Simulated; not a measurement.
Cu3Pd: the effect of functional

The system is Cu3Pd.

```xyz
4
Lattice="3.6401 0.0000 0.0000 0.0000 3.6401 0.0000 0.0000 0.0000 3.6401" Properties=species:S:1:pos:R:3 pbc="T T T"
Pd    0.0000    0.0000    0.0000
Cu    1.8201    1.8201    0.0000
Cu    1.8201    0.0000    1.8201
Cu    0.0000    1.8201    1.8201
```

The cell isn't the ideal one: volume scaled by 0.96.

Alike in all runs:

```yaml
Program: an electronic-structure code
Task: single point
Potentials_or_basis: built-in PAW
k_mesh: 7 × 7 × 7
Occupations: fermi-dirac, width 0.05 eV
Spin: no spin polarisation
```

| functional | cutoff | pressure (GPa) |
| --- | --- | --- |
| LDA | 420 eV (not typed: the program's choice for these potentials) | -4.1 |
| PBEsol | 420 eV (not typed: the program's choice for these potentials) | 2.3 |
| r2SCAN | 500 eV (not typed: the program's choice for these potentials) | ? |

Question: What does the run with functional r2SCAN give?

Answer: Pressure 5.0 GPa.

Caveats: the PAW data sets come from PBE, with cores solved anew for the run's functional, which leaves a small shift of forces and pressure.

Wall time of the runs with 4 atoms in the input: PBEsol single point, 2.6 s; LDA single point, 3.2 s; r2SCAN single point, 5.3 s. They ran on one thread of Intel Xeon at 2.3 GHz. The times give a sense of scale, and aren't a controlled comparison. The hosts were shared, and the program was a development build.
